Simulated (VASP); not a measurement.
# CdTe: anharmonic free energy by thermodynamic integration

CdTe, F-43m (no. 216), 64 atoms in the cell. PBE, thermodynamic integration from the harmonic crystal; PAW potentials Te, Cd (PBE set).

Temperature (K): 1050; Time per coupling point (ps): 5; Force field (from an earlier run): trained on the fly.

## Input

INCAR.step1:
```
SYSTEM = CdTe
ENCUT = 310 ; IBRION = 0
ISIF = 2 ; ISMEAR = 0
ISYM = 0 ; LCHARG = .FALSE.
LWAVE = .FALSE. ; MDALGO = 4
ML_LMLFF = .TRUE. ; ML_MODE = run
ML_OUTBLOCK = 10 ; NHC_NCHAINS = 3
NHC_PERIOD = 40 ; NSW = 2500
NWRITE = 0 ; POTIM = 2.0
PREC = Normal ; RANDOM_SEED = 33454 0 0
SCALEE = 0.112702 ; SIGMA = 0.05
TEBEG = 1050
```

INCAR.step2, as INCAR.step1 but for:
```
- RANDOM_SEED = 33454 0 0
- SCALEE = 0.112702
+ RANDOM_SEED = 606115 0 0
+ SCALEE = 0.5
```

INCAR.step3 changes the same tags again: RANDOM_SEED = 508304 0 0; SCALEE = 0.887298.

KPOINTS:
```
k-points
0
Gamma
  1 1 1
```

POSCAR:
```
CdTe
   1.00000000000000
    12.8200000000000003    0.0000000000000000    0.0000000000000000
     0.0000000000000000   12.8200000000000003    0.0000000000000000
     0.0000000000000000    0.0000000000000000   12.8200000000000003
  Te              Cd
    32    32
Direct
     0.1285542638841280    0.1122949665762685    0.1332092556552867
     0.1285507811770485    0.1122991582122972    0.6332102268141711
     0.1285333600097165    0.6123047382170408    0.1332069199372063
     0.1285442152098979    0.6123025114136529    0.6332122596059222
     0.6285537622050645    0.1123042095604514    0.1332096591908408
     0.6285394178336717    0.1122997219564290    0.6332087910365440
     0.6285510926420238    0.6123027753231421    0.1332143145251384
     0.6285480588319757    0.6122864137622439    0.6332101203773681
     0.1285265945927375    0.3622607487309554    0.3832245410390728
     0.1285282609647447    0.3622755875088307    0.8832267134892727
     0.1285245702681421    0.8622565915120696    0.3832366054703367
     0.1285385960820502    0.8622615064067908    0.8832354130211209
     0.6285274576663916    0.3622623203217426    0.3832342212068870
     0.6285243023318483    0.3622624999369692    0.8832333417423868
     0.6285402986415948    0.8622613180335151    0.3832370468989125
     0.6285163604644605    0.8622743944200254    0.8832328602136256
     0.3785619180817886    0.1122474549160436    0.3832469418496233
     0.3785544461839498    0.1122701657103118    0.8832439636936606
     0.3785519467106532    0.6122533561009923    0.3832361039897021
     0.3785602242746514    0.6122571171161273    0.8832603316233861
     0.8785642894812089    0.1122523759970557    0.3832403622807997
     0.8785661175426509    0.1122562377942852    0.8832537473716664
     0.8785571934004933    0.6122472635128582    0.3832550789776106
     0.8785483235073392    0.6122645478709275    0.8832326512906391
     0.3785179410173888    0.3622882439945174    0.1332743593587328
     0.3785083254721958    0.3622965832751612    0.6332600398817553
     0.3785284078282853    0.8622983934534788    0.1332737218715041
     0.3785195346942529    0.8622810974055704    0.6332754917181416
     0.8785187961309477    0.3622975845224357    0.1332623811925503
     0.8785212135327531    0.3622756154857018    0.6332615897762409
     0.8785153365810577    0.8622867656708950    0.1332593466284778
     0.8785103455742663    0.8623053521301476    0.6332734255609896
     0.0035544659181684    0.9872413511383502    0.0082642342707094
     0.0035490572745897    0.9872483291982487    0.5082640996270401
     0.0035363411086465    0.4872599472666626    0.0082484448525720
     0.0035527853824005    0.4872409534652313    0.5082670395499137
     0.5035402808304569    0.9872681480485194    0.0082626432247161
     0.5035452276740539    0.9872367282464500    0.5082648637840476
     0.5035502275885863    0.4872471996379338    0.0082726513326468
     0.5035389972412140    0.4872509762756547    0.5082554052269100
     0.0035284528629919    0.2372593743594648    0.2582136636619816
     0.0035361458994392    0.2372603446455017    0.7582299615133293
     0.0035153663629837    0.7372625253872269    0.2582320713452181
     0.0035285938741418    0.7372752926070556    0.7582234238087061
     0.5035311650915580    0.2372592495775449    0.2582295798807580
     0.5035239568791563    0.2372713797595714    0.7582161084873277
     0.5035348470958351    0.7372651264094029    0.2582336300974617
     0.5035373609379573    0.7372492382839296    0.7582299273527314
     0.2534989952866414    0.9872977852846420    0.2582590228421230
     0.2535071885433454    0.9873087767323914    0.7582545504759184
     0.2534908588506150    0.4873096580514894    0.2582401907328259
     0.2535108502404911    0.4873194624671908    0.7582514405712916
     0.7535077068824543    0.9873043094375091    0.2582466450321020
     0.7534960448920188    0.9873210075027163    0.7582628227359343
     0.7535003835857840    0.4873037334185586    0.2582549218422707
     0.7535080110222557    0.4872883014713584    0.7582472994021525
     0.2535663061910722    0.2373039224507536    0.0082154633517228
     0.2535722946733379    0.2372879224158013    0.5082061173122175
     0.2535784225297881    0.7372980061318266    0.0082329266720145
     0.2535766219140815    0.7372882583472958    0.5082168164576526
     0.7535771140010787    0.2372968250511812    0.0082114165013767
     0.7535718020452610    0.2372808446397847    0.5082085422478837
     0.7535613658643431    0.7372968177381050    0.0082054681964285
     0.7535781778486829    0.7372882350743915    0.5082279511564776
```

Commands (each step's output is kept before the next begins):
```
cat potpaw_PBE.64/Te/POTCAR potpaw_PBE.64/Cd/POTCAR > POTCAR
cp ../ML_FF ML_FF
cp ../DYNMATFULL DYNMATFULL
cp ../POSCAR.min POSCAR
cp INCAR.step1 INCAR
mpirun -np 8 vasp_gam > vasp.out
cp ../POSCAR.min POSCAR
cp INCAR.step2 INCAR
mpirun -np 8 vasp_gam > vasp.out
cp ../POSCAR.min POSCAR
cp INCAR.step3 INCAR
mpirun -np 8 vasp_gam > vasp.out
```

## Result

- Anharmonic free energy (meV/atom): -20.2
- Standard error (meV/atom): 1.0
- Harmonic free energy, classical (meV/atom): -582
- Sampled time (ps): 15.0

Integrand over the coupling parameter:

| Lambda | Weight | Integrand (meV/atom) | Standard error |
|---|---|---|---|
| 0.1127 | 0.2778 | 6.99 | 1.43 |
| 0.5000 | 0.4444 | -15.36 | 0.81 |
| 0.8873 | 0.2778 | -55.02 | 3.13 |

Limits: ML_FF is the force field of an earlier training run on this subject; POSCAR.min is its relaxed minimum; DYNMATFULL holds the modes at that minimum; forces come from a force field fitted to DFT on this subject alone.

VASP 6.6.1 took 13 s on 8 cores (Intel Xeon 6975P-C (Granite Rapids)), a shared host.
